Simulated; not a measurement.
## TiNi: the effect of functional

Crystal: TiNi.

```
CELL_PARAMETERS angstrom
2.96801 0.00000 0.00000
0.00000 2.96801 0.00000
0.00000 0.00000 2.96801
ATOMIC_POSITIONS crystal
Ni 0.00000 0.00000 0.00000
Ti 0.50000 0.50000 0.50000
```

The cell comes from a database or a generator and needn't be the stable form of this composition.

The cell isn't the ideal one: volume scaled by 0.98.

Alike in all runs:

| Item | Value |
| --- | --- |
| Program | unnamed code |
| Task | single point |
| Potentials or basis | all-electron LAPW, scalar-relativistic |
| Basis error allowed | 0.001 eV/atom |
| k mesh | 9 × 9 × 9 |
| Occupations | fermi-dirac, width 0.05 eV |
| Spin | collinear spin, ferromagnetic start |
| Starting moments | [1.0, 1.0] μB |

| functional | cutoff | pressure (GPa) | moment (μB) |
| --- | --- | --- | --- |
| LDA | 283 eV (chosen from the basis error) | ? | ? |
| PBEsol | 283 eV (chosen from the basis error) | 0.3 | 0.00 |
| r2SCAN | 284 eV (chosen from the basis error) | 4.0 | 0.55 |

Task: What does the run with functional LDA give?

Result: Pressure -5.6 GPa; moment 0.00 μB.

Caveats: the starting moments weren't kept (some runs).

Wall times with 2 atoms in the input: PBEsol single point, 8.3 s; LDA single point, 8.5 s; r2SCAN single point, 19 s. They ran on 2 threads of Intel Xeon 6975P-C (Granite Rapids). This isn't a like-for-like benchmark. The hosts were shared, so the times are rough. The program was a development build.
